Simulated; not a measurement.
# Li₄Ca₂MgSi₂N₆: a ladder of calculations

Cell of run 1: a Materials Project structure (computed, not necessarily an observed phase), atoms as given.

Space group C2/m (No. 12); a = 5.9285, b = 9.8262, c = 5.6435 Å, β = 94.94°.

```
site  Wyckoff  site symmetry       x       y       z
  Li       8j              1  0.6611  0.3290  0.6247
  Ca       4g              2  0.5000  0.8220  0.0000
  Mg       2a            2/m  0.0000  0.0000  0.0000
  Si       4i              m  0.3217  0.0000  0.3670
 N10       4i              m  0.6221  0.0000  0.3131
 N12       8j              1  0.1780  0.8554  0.2521
```

One atom of each set is listed; the run and its k-mesh use a cell of 15 atoms with edges of 5.74, 5.74, 5.64 Å.

All runs are DFT with the program (plane waves and PAW, scalar-relativistic unless spin–orbit coupling is named, Γ-centred meshes, Fermi–Dirac smearing where given) in this cell.

Run 1: PBE, atoms as given; 420 eV, 6×6×5 k-points, smearing 0.02 eV.
Run 2: r2SCAN, atoms as given; 500 eV, 6×6×5 k-points, smearing 0.02 eV.
Run 3: PBE, gradients read without the response of the cores, atoms as given; 420 eV, 6×6×5 k-points, smearing 0.02 eV.

```
run   Ca V_zz (η)  Mg V_zz (η)  Si V_zz (η)  N10 V_zz (η)  N12 V_zz (η)
  1  -1.43 (0.32)  4.28 (0.18)  2.67 (0.41)  -2.60 (0.74)  -1.04 (0.62)
  2             ?            ?            ?             ?             ?
  3  -1.42 (0.32)  4.32 (0.18)  2.43 (0.40)  -2.70 (0.73)  -1.09 (0.66)
```

V_zz in 10²¹ V/m²; 5 of the 6 sets of like atoms are followed.

Q: Estimate the row of run 2.

A: Ca: -1.50 (0.38); Mg: 4.39 (0.18); Si: 2.70 (0.41); N10: -2.70 (0.71); N12: -1.08 (0.63). It lies nearest to run 1, from whose tensors on these sites it differs by 0.11 at most (largest principal value of the difference, on Mg). Taken one at a time, the response of the cores moves the tensors on these sites by up to 0.24 (largest principal value of the change, on Si), the functional (r2SCAN with its higher cutoff) by 0.11 (Mg).

In run 2 the atoms aren't at the calculated equilibrium (largest force 0.27 eV/Å).

Cost: 3 timed runs behind this (inputs of 15 atoms) took 37 to 75 s of wall time each, on one thread of Arm Neoverse V2. Launch command: `dft run input.yaml --threads 1 --pin off --max-ram 2560MiB --backend cpu --events-out ev --progress --plain --runs-dir out`. The hosts were shared, and the program was a development build.
